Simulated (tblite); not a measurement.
# How the settings of tblite move a run on NaHF$_{2}$

Simulated with tblite 0.8.0. This is a test of settings. The cell began as a measured structure and was relaxed with r2SCAN+rVV10 in plane waves (unnamed code). All runs are without spin polarisation.

It is trigonal, R-3m (No. 166); conventional cell a = 3.395 Å, c = 13.708 Å, 11.41 Å³ an atom. Na is surrounded by 6 F at 2.27 Å; H is surrounded by 2 F at 1.13 Å; F is surrounded by 1 H at 1.13 Å and 3 Na at 2.27 Å.

The base run uses GFN1-xTB on a cluster of 108 atoms.

```python
import json
from ase import Atoms
from ase.build import make_supercell
from ase.units import Bohr, GPa, Hartree
from tblite.interface import Calculator

atoms = Atoms(['Na', 'H', 'F', 'F'],
              cell=[[1.69771607, 0.98017683, 4.56923893], [-1.69771607, 0.98017683, 4.56923893], [0.0, -1.96035367, 4.56923893]],
              scaled_positions=[[0.0, 0.0, 0.0], [0.5, 0.5, 0.5], [0.417238934, 0.417238934, 0.417238934], [0.582761066, 0.582761066, 0.582761066]],
              pbc=True)
cluster = make_supercell(atoms, [[3, -3, 0], [0, 3, -3], [1, 1, 1]])
calc = Calculator('GFN1-xTB', cluster.numbers, cluster.positions / Bohr, lattice=cluster.cell[:] / Bohr, periodic=cluster.pbc)
calc.set('temperature', 0.02 / Hartree)
calc.set('max-iter', 150)
res = calc.singlepoint()
levels = res.get('orbital-energies') * Hartree
nv = round(res.get('orbital-occupations').sum() / 2)
cells = len(cluster) // len(atoms)
out = {'energy_per_cell': res.get('energy') * Hartree / cells, 'homo': levels[nv - 1], 'lumo': levels[nv],
       'stress': (-res.get('virial') * Hartree / cluster.get_volume() / GPa).tolist(), 'charges': res.get('charges')[:len(atoms)].tolist(), 'electrons': 2 * nv / cells}
json.dump(out, open('results.json', 'w'))
for key, value in out.items():
    print(key, value)
```

Command: `python run.py`. It took 5 s on 1 thread of Arm Neoverse V1 (shared host), peak memory 0.11 GiB.

It converged with a gap of 3.49 eV and a pressure of -1.00 GPa (positive in compression). xTB was fitted to molecules, so gaps, charges and pressures of solids can be far off.

Each further run moved one setting: accuracy (scale of the thresholds); temperature (electronic temperature in eV); mixer-damping (damping of the charge mixer); cluster (size of the cluster in conventional cells). Changes are from the base run, which isn't itself converged in every setting; energies of another Hamiltonian, functional, basis or charge aren't compared, and those at a high electronic temperature are mostly its entropy term.

```csv
setting,how it ended,gap change (eV),energy change (meV/atom),pressure change (GPa),time (s)
accuracy = 0.01,converged,0.00,0.0,0.00,5
temperature = 0.1,converged,0.00,0.0,0.00,5
mixer-damping = 1.0 (poor on purpose),converged,0.00,0.0,0.00,5.1
cluster = 1x1x1 (poor on purpose),converged,-0.27,194.0,1.84,1.2
```

accuracy = 0.01 changes nothing that matters here. temperature = 0.1 changes nothing that matters here. mixer-damping = 1.0 changes nothing that matters here.
